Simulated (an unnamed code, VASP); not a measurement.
# Two plane-wave programs on AlPt

```
Pt Al
1.0
     4.87893    0.00000    0.00000
     0.00000    4.87893    0.00000
     0.00000    0.00000    4.87893
Pt Al
4 4
Direct
  0.84494 0.65506 0.34494
  0.65506 0.34494 0.84494
  0.34494 0.84494 0.65506
  0.15506 0.15506 0.15506
  0.15597 0.34403 0.65597
  0.34403 0.65597 0.15597
  0.65597 0.15597 0.34403
  0.84403 0.84403 0.84403
```

The cell is a database's computed one.

Alike in both runs: task single point; functional PBEsol; k mesh 5 × 5 × 5; occupations fermi-dirac, width 0.05 eV; no spin polarisation; Hubbard terms Pt d U = 2 eV.

```csv
,VASP,unnamed code
version,VASP 6.6.1,unnamed code
potentials or method,"VASP PAW PBE potentials, release 64 (Pt, Al)",unnamed-code PAW
plane-wave cutoff (eV),520,420
valence electrons in the cell,52,84
```

|  | VASP | unnamed code | unnamed code less VASP |
| --- | --- | --- | --- |
| gap on the k mesh at the Fermi level (eV) | none | none | - |
| pressure (GPa) | -4.2 | -1.2 | +3.04 |
| rms of the force components (eV/Å) | 0.027 | 0.019 | -0.0078 |

The programs project onto different local orbitals, so the same U acts differently. Atom by atom the forces differ by 0.011 eV/Å (rms over components). A gap of «none» marks a metal or a gap that the smearing closes. The two sets of potentials don't hold the same shells in valence.

Caveats: U without spin polarisation on a metal has little footing; the U is typed as a test and isn't derived for this compound; the PAW data sets were made with another functional, which shifts forces and pressure a little (VASP); the PAW data sets come from PBE, with cores solved anew for the run's functional, which leaves a small shift of forces and pressure (unnamed code). Spin-orbit coupling is left out, which matters for the levels of Pt.

Time and hardware:

- unnamed code: 2 s of wall time on 4 threads of an Arm Neoverse V2, started by `dft run input.yaml --threads 4 --pin off --max-ram 11264MiB --backend cpu --events-out ev --progress --plain --runs-dir out`.

Each time is that of a single run on a shared host, so it is rough. A time includes anything else that the run computed. The unnamed code was a development build. These times show the scale of the cost.
